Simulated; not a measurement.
Mn2B, 6 atoms in the cell. Symmetry: I4/mcm, No. 140, tetragonal system. Conventional cell: a = 5.148 Å, b = 5.148 Å, c = 4.208 Å, α = 90.00°, β = 90.00°, γ = 90.00°. Mn (site symmetry m2m) has 4 B at 2.20 Å and 3 Mn at 2.37 to 2.46 Å as nearest neighbours. B (site symmetry 422) is surrounded by 2 B at 2.10 Å and 8 Mn at 2.20 Å. 

```yaml
Program: an electronic-structure code
Task: single point
Functional: PBEsol
Potentials_or_basis: built-in PAW
Cutoff: "420 eV (not typed: the program's choice for these potentials)"
k_mesh: 7 × 7 × 7
Occupations: fermi-dirac, width 0.05 eV
Spin: collinear spin, ferromagnetic start
Starting_moments: "[4.0, 4.0, 4.0, 4.0, 0.0, 0.0] μB"
Fixed_moment: 16 μB
```

Potentials or basis: built-in PAW.

Command:

```console
$ dft run input.yaml --threads 2 --pin off --max-ram 5632MiB --backend cpu --events-out ev --progress --plain --runs-dir out
```

Hardware: 2 threads of Intel(R) Xeon(R) Platinum 8488C (Sapphire Rapids), on a shared host.

Question: Estimate the wall time of this run.

Answer: Run time: 8.3 s on 2 threads of Intel(R) Xeon(R) Platinum 8488C (Sapphire Rapids), with other jobs on the host, peak memory 0.48 GiB. Counts: scf iterations 9, plane waves 1079, k points 40, bands 50.
